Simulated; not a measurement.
# TlBr: testing the settings of Wannier runs

Which of these Wannier inputs for TlBr end well? Each is run as it stands.

Method: plane waves, PAW; the settings change from run to run, as each input shows, in the unnamed code.

## Step 1: The starting structure

The structure is cubic, space group Pm-3m (No. 221). Conventional cell: a = 3.946 Å, b = 3.946 Å, c = 3.946 Å, α = 90.00°, β = 90.00°, γ = 90.00°. Tl (site symmetry m-3m) is surrounded by 8 Br at 3.42 Å. Br (site symmetry m-3m) is surrounded by 8 Tl at 3.42 Å.

Structure file:

```cif
data_structure
_symmetry_space_group_name_H-M 'P 1'
_symmetry_Int_Tables_number 1
_cell_length_a 3.9462
_cell_length_b 3.9462
_cell_length_c 3.9462
_cell_angle_alpha 90.000
_cell_angle_beta 90.000
_cell_angle_gamma 90.000
_cell_volume 61.45
loop_
_atom_site_label
_atom_site_type_symbol
_atom_site_fract_x
_atom_site_fract_y
_atom_site_fract_z
_atom_site_occupancy
Tl1 Tl 0.00000 0.00000 0.00000 1
Br1 Br 0.50000 0.50000 0.50000 1
```

Cell and atoms come from an earlier r2SCAN+rVV10 relaxation.

## Step 2: Run 1

input.yaml reads:

```yaml
crystal:
  lattice:
    - [3.9461933153, 0.0, 0.0]
    - [0.0, 3.9461933153, 0.0]
    - [0.0, 0.0, 3.9461933153]
  atoms:
    - { symbol: Tl, position: [0.0, 0.0, 0.0] }
    - { symbol: Br, position: [0.5, 0.5, 0.5] }
kpoints:
  mp_grid: { grid: [4, 4, 4] }
  band_path:
    path:
      - [0.0, 0.0, 0.0]
      - [0.0, 0.5, 0.0]
      - [0.5, 0.5, 0.0]
      - [0.5, 0.5, 0.5]
      - [0.0, 0.0, 0.5]
    npoints: 1
hamiltonian:
  xc: hse06
scf:
  occupations: { method: fixed }
  n_extra_bands: 6
output:
  forces: false
  stress: false
  eigenvalues: true
  wannier:
    kmesh: [4, 4, 4]
    projections: [{ species: Tl, l: s, shell: 6 }, { species: Br, l: p, shell: 4 }]
    minimise: true
    write_hr: true
    conv_tol: 1.0e-08
    max_iter: 3000
    disentanglement: { window: [-4.96, 19.5], frozen_window: [-1.96, 8.3] }
```

Run with:

```bash
> dft run input.yaml --threads 4 --pin off --max-ram 3686MiB --backend cpu --events-out ev --progress --plain --runs-dir out
```

Output:

```text
Warning: RAYON_NUM_THREADS=4 ignored (pool sized by the plan → 4); use --threads N
scf.n_extra_bands = 6 over 10 filled bands (N_el = 20.0): the run solves 16 bands
Engine: dft, aarch64-unknown-linux-gnu
Pseudopotentials: kind: paw
Pseudopotential: Tl, paw, valence charge 13, recommended cutoff 420 eV (normal), Tl.paw
Pseudopotential: Br, paw, valence charge 7, recommended cutoff 420 eV (normal), Br.paw
Functional definition: HSE06
  parameter a = 0.25
  parameter omega = 0.11/bohr
  exchange = pbe_x - a*pbe_x_sr(omega) + a*exact_x_sr(omega)
  correlation = pbe_c
davidson cushion auto → on  (no smearing: the cushion is to keep the highest requested band from converging to the state above it; pin scf.eigensolver.cushion to override)
Crystal: 2 atoms, lattice volume = 61.452 Å³
Basis set: ecut = 420 eV, 1213 PW (Γ)
Bands: 16, of which v1, the nominal top of the filled ones, is band 10 counted from 1 (9 counted from 0)
Symmetry: 48 space group operations
Space group: Pm-3m (ITA 221), of the structure as read, at distance tolerance 3.9e-5 Å
k-points: 10 of 64
Non-local potential: Tl, projectors of the file, l = 0: 2, l = 1: 2, l = 2: 2, l = 3: 1
Non-local potential: Br, projectors of the file, l = 0: 2, l = 1: 2, l = 2: 2
PAW form: soft (Blöchl's): semilocal exchange-correlation on the pseudo side does not see the compensation charge
PAW frozen core: Tl, regenerated for the run's functional, and the local potential with it (the file was generated under x = pbe(κ = 0.804, μ = 0.2195149727645171), c = pbe(β = 0.06672455060314922))
PAW frozen core: Br, regenerated for the run's functional, and the local potential with it (the file was generated under x = pbe(κ = 0.804, μ = 0.2195149727645171), c = pbe(β = 0.06672455060314922))
PAW one-centre angular grid: Tl, 590 points (default); XC on 64 Gauss nodes
PAW one-centre angular grid: Br, 110 points (default); XC on 64 Gauss nodes
Initial density: superposition of atomic densities (neutral atoms: chi_scale 0, normalization atom), corrected by the library's trained network
Initial wavefunctions: pseudopotential atomic-orbital guess
Functional: x = pbe(κ = 0.804, μ = 0.2195149727645171), c = pbe(β = 0.06672455060314922), warm-up for x = pbe(κ = 0.804, μ = 0.2195149727645171) + 0.25 (exact − pbe) at short range (hse, ω = 0.20786987370883472 Å⁻¹), c = pbe(β = 0.06672455060314922); HSE06 as pw.x's `hse` composes it (authors' and Libxc's form: `xc: wpbeh`)
SCF iter   1: F=—  HF=-14228.962418 eV  |F-HF|=—  |Δ(HF+E_count)|=         —  Δρ=1.29e-3  dr2=1.61e-3  ethr=1.77e-3  ⟨swp⟩=10.1  Hψ=792  notcnv=0
preconditioner: auto → none  [insulator: Δε(μ)=1.757 eV  Ē_g=14.875 eV  n_scr=18 (ndim 8)  ℏωp=21.2 eV  f_vac=0.000]
iter 2 solved again at ethr=5.15e-7 eV; its pass at ethr=8.03e-6 eV (dr2=1.03e-4 eV) is discarded
SCF iter   2: F=-14228.962119 eV  HF=-14228.962177 eV  |F-HF|=5.82e-5  |Δ(HF+E_count)|=   2.41e-4  Δρ=3.07e-4  dr2=1.02e-4  ethr=5.15e-7  ⟨swp⟩=2.7  Hψ=938  notcnv=0
SCF 1 stopped early in 2 iterations: F = -14228.962119 eV  dr2 = 1.02e-4
Initial density: handed on by an earlier stage of this run
Initial wavefunctions: those handed on with the density
Functional: x = pbe(κ = 0.804, μ = 0.2195149727645171) + 0.25 (exact − pbe) at short range (hse, ω = 0.20786987370883472 Å⁻¹), c = pbe(β = 0.06672455060314922); HSE06 as pw.x's `hse` composes it (authors' and Libxc's form: `xc: wpbeh`)
Exchange kernel: α = 0.2500, screened, ω = 0.2079 Å⁻¹, Wigner–Seitz truncation, v(0) = 1033.5326 eV·Å³, q-mesh 4×4×4, nearest image of the exchange supercell L = 15.78 Å, pair-density grid 18×18×18, without the augmentation charges, whose exchange is taken in its separable form by FFT convolution over the k-point mesh (sized by the pseudopotential files, 27×27×27 at the most), smooth part of the exact exchange by density-matrix convolution
Frozen-core exchange: fock
SCF iter   1: F=—  HF=-14234.368793 eV  |F-HF|=—  |Δ(HF+E_count)|=         —  Δρ=5.16e-3  dr2=1.88e-2  ethr=5.12e-6  ⟨swp⟩=6.2  Hψ=788  notcnv=0
preconditioner: auto → none  [insulator: Δε(μ)=2.499 eV  Ē_g=16.772 eV  n_scr=18 (ndim 8)  ℏωp=21.2 eV  f_vac=0.000]
SCF iter   2: F=—  HF=-14234.362079 eV  |F-HF|=—  |Δ(HF+E_count)|=   6.71e-3  Δρ=1.69e-3  dr2=1.64e-3  ethr=5.12e-6  ⟨swp⟩=3.9  Hψ=536  notcnv=0
SCF iter   3: F=—  HF=-14234.365786 eV  |F-HF|=—  |Δ(HF+E_count)|=   3.71e-3  Δρ=8.41e-4  dr2=4.80e-4  ethr=5.12e-6  ⟨swp⟩=3.0  Hψ=384  notcnv=0
SCF iter   4: F=—  HF=-14234.365614 eV  |F-HF|=—  |Δ(HF+E_count)|=   1.72e-4  Δρ=1.39e-4  dr2=1.25e-5  ethr=2.27e-6  ⟨swp⟩=2.9  Hψ=377  notcnv=0
SCF iter   5: F=-14234.365630 eV  HF=-14234.365631 eV  |F-HF|=7.13e-7  |Δ(HF+E_count)|=   1.68e-5  Δρ=3.44e-5  dr2=1.52e-6  ethr=4.83e-8  ⟨swp⟩=4.0  Hψ=523  notcnv=0
SCF 2 stopped early in 5 iterations: F = -14234.365630 eV  dr2 = 1.52e-6
hybrid outer 1: dexx = +4.642e-3 eV, tail = 1.28e-5 eV
Exchange kernel: α = 0.2500, screened, ω = 0.2079 Å⁻¹, Wigner–Seitz truncation, v(0) = 1033.5326 eV·Å³, q-mesh 4×4×4, nearest image of the exchange supercell L = 15.78 Å, pair-density grid 18×18×18, without the augmentation charges, whose exchange is taken in its separable form by FFT convolution over the k-point mesh (sized by the pseudopotential files, 27×27×27 at the most), smooth part of the exact exchange by density-matrix convolution
Frozen-core exchange: fock
SCF iter   1: F=—  HF=-14234.365713 eV  |F-HF|=—  |Δ(HF+E_count)|=         —  Δρ=4.91e-5  dr2=1.02e-6  ethr=3.19e-7  ⟨swp⟩=3.0  Hψ=402  notcnv=0
preconditioner: auto → none  [insulator: Δε(μ)=2.462 eV  Ē_g=16.729 eV  n_scr=18 (ndim 8)  ℏωp=21.2 eV  f_vac=0.000]
iter 2 solved again at ethr=3.41e-10 eV; its pass at ethr=4.39e-9 eV (dr2=6.82e-8 eV) is discarded
SCF iter   2: F=-14234.365712 eV  HF=-14234.365712 eV  |F-HF|=3.57e-8  |Δ(HF+E_count)|=   3.79e-7  Δρ=1.69e-5  dr2=9.99e-8  ethr=3.41e-10  ⟨swp⟩=2.2  Hψ=837  notcnv=0
SCF 3 converged in 2 iterations: F = -14234.365712 eV  dr2 = 9.99e-8
hybrid outer 2: dexx = +2.532e-7 eV, tail = 2.29e-7 eV, Δε = 3.14e-3 eV (about 4.20e-4 eV left of the loop's levels)
NSCF: frozen V_eff on 5 k-points
NSCF: frozen V_eff on 13 k-points
the Wannier pass solved 13 of the 64 points of its mesh, and has the states at the others by symmetry: states obtained by the crystal's operations at points that were solved too leave a residual of 1.88e-12 eV (read by the count's bands and the next), within 4.17e-6 eV
NSCF: frozen V_eff on 13 k-points
the Wannier pass solved 13 of the 64 points of its mesh, and has the states at the others by symmetry: states obtained by the crystal's operations at points that were solved too leave a residual of 1.74e-13 eV (read by the count's bands and the next), within 4.17e-6 eV
NSCF: frozen V_eff on 13 k-points
the Wannier pass solved 13 of the 64 points of its mesh, and has the states at the others by symmetry: states obtained by the crystal's operations at points that were solved too leave a residual of 1.38e-13 eV (read by the count's bands and the next), within 4.17e-6 eV
hybrid SCF converged: 2 outer / 7 inner (+2 warm-up), last move |dexx| = 2.53e-7 eV, tail = 2.29e-7 eV
Stability not checked: this state was not tested for a lower state beside it, because the functional holds exact exchange (a hybrid, or Hartree-Fock), whose exchange loop this test does not read (fock_operator; see scf.lower_state_search)
Free energy (F): -14234.365712 eV
Frozen-core exchange: fock
Harris-Foulkes:  -14234.365712 eV  (|F-HF|=3.57e-8)
Internal energy: -14234.365712 eV  (E = F + TS)
E sigma→0 (E₀):  -14234.365712 eV
Fermi energy:    5.035866 eV
--- Per-component energies (eV) ---
  E_band       = -64.600342
  E_kinetic    = 466.301323
  E_local      = -1204.901960  (includes V_loc(G=0)·N_el)
  E_nonlocal   = 387.057038
  E_hartree    = 422.510778
  E_xc         = -392.458352
  E_vxc        = -196.929301  (∫ρ·V_xc dr)
  E_exx        = -41.078939  (= α·E_x^exact, valence–valence)
  E_paw        = -12477.138104  (= ΣΔE_a)
  E_vpaw       = -278.991456  (= ΣTr[D̂ρ^β])
  E_aug_tail   = 0.000036  (compensation charges beyond the density's cutoff)
  E_ewald      = -1394.798244
  E_core_change = 0.140711  (= ΣΔE_core)
  E_smearing   = -0.000000  (= −TS)
  E_closure    = 0.000000  (closes the sum)
  Σ components = -14234.365712   (vs F -14234.365712, Δ=0.00e0)
--- Band table (eV; the first three rows and the last of 10) ---
  k-point 0: bands = ["-10.2435", "-6.5333", "-6.5333", "-6.3521", "-6.3521", "-6.3521", "0.1282", "3.2911", "3.2911", "3.2911", "12.7661", "12.7661", "13.3985", "13.3985", "13.3985", "17.6034"]
  k-point 1: bands = ["-10.1035", "-6.5278", "-6.4631", "-6.3858", "-6.3858", "-6.3492", "-0.5640", "3.5540", "3.5540", "3.9107", "9.9111", "12.5167", "12.5167", "13.1596", "15.5708", "18.0985"]
  k-point 2: bands = ["-9.9525", "-6.5224", "-6.4190", "-6.4190", "-6.3966", "-6.3463", "-1.1722", "3.8466", "3.8466", "5.0359", "7.4975", "11.6828", "11.6828", "13.8022", "16.3769", "19.5649"]
  k-point 9: bands = ["-9.5821", "-6.5015", "-6.5015", "-6.5015", "-6.2840", "-6.2840", "2.2952", "2.5749", "2.5749", "2.5749", "7.7194", "7.7194", "7.7194", "19.1574", "19.1574", "19.1574"]
WARN: one of the run's output files is refused, and neither it nor the files that depend on it are written in full: <dir> frozen window holds 5 > num_wann = 4 bands at ik = 2 (ik counts from 0, the k-points of the .win, .mmn and .eig files from 1)
Error: frozen window holds 5 > num_wann = 4 bands at ik = 2 (ik counts from 0, the k-points of the .win, .mmn and .eig files from 1)
```

It took 49 s on 4 threads of Arm Neoverse V2, shared host; peak memory 0.91 GiB.

**Diagnosis.** It ended in an error. The frozen window holds more states than there are functions. Cure: project on all shells that make up the frozen bands, or narrow the frozen window.

## Step 3: Run 2

input.yaml reads:

```yaml
crystal:
  lattice:
    - [3.9461933153, 0.0, 0.0]
    - [0.0, 3.9461933153, 0.0]
    - [0.0, 0.0, 3.9461933153]
  atoms:
    - { symbol: Tl, position: [0.0, 0.0, 0.0] }
    - { symbol: Br, position: [0.5, 0.5, 0.5] }
kpoints:
  mp_grid: { grid: [6, 6, 6] }
  band_path:
    path:
      - [[0.0, 0.0, 0.0], [1.638772543574e-50, 0.5, -2.38190402406e-69], [0.5, 0.5, 8.134125685551e-36], [0.0, 0.0, 0.0], [0.5, 0.5, 0.5], [1.638772543574e-50, 0.5, -2.38190402406e-69]]
      - [[0.5, 0.5, 0.5], [0.5, 0.5, 8.134125685551e-36]]
    npoints: 10
hamiltonian:
  xc: pbe
scf:
  occupations: { method: fixed }
  n_extra_bands: 6
output:
  forces: false
  stress: false
  eigenvalues: true
  wannier:
    kmesh: [4, 4, 4]
    projections: [{ species: Tl, l: s, shell: 6 }, { species: Br, l: p, shell: 4 }]
    minimise: true
    write_hr: true
    conv_tol: 1.0e-08
    max_iter: 1000
    disentanglement: { window: [5.01, 5.56] }
```

Run with:

```bash
> dft run input.yaml --threads 4 --pin off --max-ram 3686MiB --backend cpu --events-out ev --progress --plain --runs-dir out
```

Output:

```text
Warning: RAYON_NUM_THREADS=4 ignored (pool sized by the plan → 4); use --threads N
scf.n_extra_bands = 6 over 10 filled bands (N_el = 20.0): the run solves 16 bands
[... 4 set-up lines as earlier in the session ...]
Functional definition: PBE
  parameter kappa = 0.804
  parameter beta = 0.06672455060314922
  exchange = pbe_x(kappa = kappa, mu = beta*pi^2/3)
  correlation = pbe_c(beta = beta)
Crystal: 2 atoms, lattice volume = 61.452 Å³
Basis set: ecut = 420 eV, 1213 PW (Γ)
Bands: 16, of which v1, the nominal top of the filled ones, is band 10 counted from 1 (9 counted from 0)
[... 2 set-up lines as earlier in the session ...]
k-points: 20 of 216
[... 7 set-up lines as earlier in the session ...]
Functional: x = pbe(κ = 0.804, μ = 0.2195149727645171), c = pbe(β = 0.06672455060314922)
SCF iter   1: F=—  HF=-14228.978664 eV  |F-HF|=—  |Δ(HF+E_count)|=         —  Δρ=3.78e-4  dr2=8.02e-5  ethr=1.77e-3  ⟨swp⟩=4.8  Hψ=1428  notcnv=0  defer=72
preconditioner: auto → Resta (q_TF=auto, 2.263 Å⁻¹)  ε∞=3.0  [insulator: Δε(μ)=1.779 eV  Ē_g=14.875 eV  n_scr=18 (ndim 8)  ℏωp=21.2 eV  f_vac=0.000  ε∞_Penn≈3.0]
SCF iter   2: F=—  HF=-14228.977775 eV  |F-HF|=—  |Δ(HF+E_count)|=   8.89e-4  Δρ=5.13e-4  dr2=3.36e-4  ethr=4.01e-7  ⟨swp⟩=3.0  Hψ=900  notcnv=0  defer=77
SCF iter   3: F=—  HF=-14228.977737 eV  |F-HF|=—  |Δ(HF+E_count)|=   3.81e-5  Δρ=3.86e-4  dr2=1.90e-4  ethr=4.01e-7  ⟨swp⟩=1.1  Hψ=286  notcnv=0  defer=77
SCF iter   4: F=—  HF=-14228.977694 eV  |F-HF|=—  |Δ(HF+E_count)|=   4.36e-5  Δρ=2.75e-4  dr2=8.53e-5  ethr=4.01e-7  ⟨swp⟩=1.4  Hψ=329  notcnv=0  defer=77
SCF iter   5: F=—  HF=-14228.977699 eV  |F-HF|=—  |Δ(HF+E_count)|=   5.60e-6  Δρ=1.12e-4  dr2=5.60e-6  ethr=4.01e-7  ⟨swp⟩=2.0  Hψ=380  notcnv=0  defer=77
SCF iter   6: F=—  HF=-14228.977722 eV  |F-HF|=—  |Δ(HF+E_count)|=   2.23e-5  Δρ=1.84e-4  dr2=3.90e-5  ethr=2.80e-8  ⟨swp⟩=2.0  Hψ=486  notcnv=0  defer=80
SCF iter   7: F=—  HF=-14228.977714 eV  |F-HF|=—  |Δ(HF+E_count)|=   7.55e-6  Δρ=1.17e-4  dr2=1.67e-5  ethr=2.80e-8  ⟨swp⟩=2.0  Hψ=485  notcnv=0  defer=80
SCF iter   8: F=—  HF=-14228.977711 eV  |F-HF|=—  |Δ(HF+E_count)|=   3.50e-6  Δρ=6.63e-5  dr2=5.45e-6  ethr=2.80e-8  ⟨swp⟩=2.0  Hψ=331  notcnv=0  defer=79
SCF iter   9: F=—  HF=-14228.977709 eV  |F-HF|=—  |Δ(HF+E_count)|=   1.26e-6  Δρ=3.29e-5  dr2=1.35e-6  ethr=2.73e-8  ⟨swp⟩=1.0  Hψ=285  notcnv=0  defer=79
SCF iter  10: F=-14228.977709 eV  HF=-14228.977709 eV  |F-HF|=9.28e-11  |Δ(HF+E_count)|=   3.94e-7  Δρ=7.22e-7  dr2=3.41e-10  ethr=5.00e-10  ⟨swp⟩=7.4  Hψ=1701  notcnv=0
SCF 1 converged in 10 iterations: F = -14228.977709 eV  dr2 = 3.41e-10
NSCF: frozen V_eff on 62 k-points
NSCF: frozen V_eff on 13 k-points
the Wannier pass solved 13 of the 64 points of its mesh, and has the states at the others by symmetry: states obtained by the crystal's operations at points that were solved too leave a residual of 3.92e-13 eV (read by the count's bands and the next), within 4.17e-6 eV
SCF converged after 10 iterations
Free energy (F): -14228.977709 eV
Harris-Foulkes:  -14228.977709 eV  (|F-HF|=9.28e-11)
Internal energy: -14228.977709 eV  (E = F + TS)
E sigma→0 (E₀):  -14228.977709 eV
Fermi energy:    5.511339 eV
--- Per-component energies (eV) ---
  E_band       = -36.090212
  E_kinetic    = 465.117650
  E_local      = -1203.614040  (includes V_loc(G=0)·N_el)
  E_nonlocal   = 388.172078
  E_hartree    = 420.498967
  E_xc         = -495.816259
  E_vxc        = -246.067088  (∫ρ·V_xc dr)
  E_paw        = -12408.537896  (= ΣΔE_a)
  E_vpaw       = -280.696891  (= ΣTr[D̂ρ^β])
  E_aug_tail   = 0.000035  (compensation charges beyond the density's cutoff)
  E_ewald      = -1394.798244
  E_smearing   = -0.000000  (= −TS)
  E_closure    = 0.000000  (closes the sum)
  Σ components = -14228.977709   (vs F -14228.977709, Δ=0.00e0)
--- Band table (eV; the first three rows and the last of 20) ---
  k-point 0: bands = ["-8.3888", "-4.6622", "-4.6622", "-4.4721", "-4.4721", "-4.4721", "0.7989", "4.0850", "4.0850", "4.0850", "12.4412", "12.4412", "12.8209", "12.8209", "12.8209", "16.9150"]
  k-point 1: bands = ["-8.3278", "-4.6593", "-4.6268", "-4.4889", "-4.4889", "-4.4706", "0.5387", "4.2061", "4.2061", "4.2668", "10.7373", "12.4202", "12.4202", "12.6105", "14.0059", "18.2868"]
  k-point 2: bands = ["-8.1991", "-4.6535", "-4.5587", "-4.5221", "-4.5221", "-4.4676", "0.0456", "4.4692", "4.4692", "4.8680", "8.5360", "11.6411", "11.6411", "13.0632", "16.4006", "16.7525"]
  k-point 19: bands = ["-7.8057", "-4.6215", "-4.6215", "-4.6215", "-4.4113", "-4.4113", "2.7683", "3.4536", "3.4536", "3.4536", "7.5395", "7.5395", "7.5395", "18.4643", "18.4643", "18.4643"]
Error: output.wannier: at mesh point 0 (counted from 0) output.wannier.disentanglement.window holds 0 states for 4 functions, beside 0 of inner shells that are left out. Raise the window's top, and output.wannier.disentanglement.top_band where it is typed. No Wannier file is written
```

It took 0.91 s on 4 threads of Arm Neoverse V2, shared host; peak memory 0.29 GiB.

Diagnosis: The run stopped with an error. The outer window holds fewer states than functions. Fix: widen it.

## Step 4: Summary

| run | settings | ended | fault | time |
| --- | --- | --- | --- | --- |
| 1 | HSE06, 4 functions, 4×4×4, window -4.96 to 19.5 eV, frozen -1.96 to 8.3 eV | stopped by an error | the frozen window holds more states than there are functions | 49 s |
| 2 | PBE, 4 functions, 4×4×4, window 5.01 to 5.56 eV | stopped by an error | the outer window holds fewer states than functions | 0.91 s |

In words: 2 stopped by an error. No run passed without a fault or warning, so no result is quoted.
